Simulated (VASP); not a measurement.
Input of a VASP 6.6.1 run:

The input POSCAR:

```
GaAs
3.9978
    0.000000000000      0.707101405773      0.707101405773
    0.707101405773      0.000000000000      0.707101405773
    0.707101405773      0.707101405773      0.000000000000
As Ga
1 1
Direct
    0.7450170000      0.7508990000      0.7511000000
    0.0008110000     -0.0020210000     -0.0028530000
```

File INCAR.step1:

```
PREC = Accurate ; ENCUT = 520
EDIFF = 1E-5 ; ISMEAR = -5
SIGMA = 0.05 ; LREAL = F
LASPH = T ; NELM = 60
ALGO = Normal ; ISIF = 2
LWAVE = T ; LCHARG = F
NBANDS = 16 ; GGA = PE
```

File INCAR.step2:

```
PREC = Accurate ; ENCUT = 520
EDIFF = 1E-6 ; ISMEAR = -5
SIGMA = 0.05 ; LREAL = F
LASPH = T ; NELM = 60
ALGO = Normal ; ISIF = 2
LWAVE = F ; LCHARG = F
METAGGA = R2SCAN ; LHFCALC = T
AEXX = 0.25 ; LMIXTAU = T
PRECFOCK = Fast ; HFRCUT = -1
LUSE_VDW = T ; IVDW_NL = 2
BPARAM = 11.95 ; CPARAM = 0.0093
LORBIT = 10 ; NBANDS = 16
ISTART = 1 ; NEDOS = 2001
```

KPOINTS

```
regular mesh
0
Gamma
  4 4 4
```

Potentials or basis: VASP PAW PBE potentials, release 64 (As, Ga_d).

Launch:

```console
$ cat potpaw_PBE.64/As/POTCAR potpaw_PBE.64/Ga_d/POTCAR > POTCAR
$ cp INCAR.step1 INCAR
$ mpirun -np 1 vasp_std > vasp.out
$ cp INCAR.step2 INCAR
$ mpirun -np 1 vasp_std > vasp.out
```

Task: Predict the largest force.

Result: 0.220 eV/Å.

Task: What does it give for the band gap on the k mesh?

Result: 2.31 eV, direct.

Task: Predict the pressure.

Result: -1.2 GPa.

Stress tensor (GPa, compression positive):
```
-1.16 -0.22 -0.15
-0.22 -1.15  0.47
-0.15  0.47 -1.16
```

Caveat: the k mesh is coarse (spacing up to 0.48 Å⁻¹), so the values aren't converged, least of all with exact exchange; the PAW data sets were made with another functional, which shifts forces and pressure a little. A k mesh can miss the band edges.

Time and hardware: the VASP run behind this (2 atoms in its input) took 7.9 min of wall time on one MPI rank of Intel Xeon Platinum 8488C (Sapphire Rapids). The host was shared with other jobs, which can slow a run.
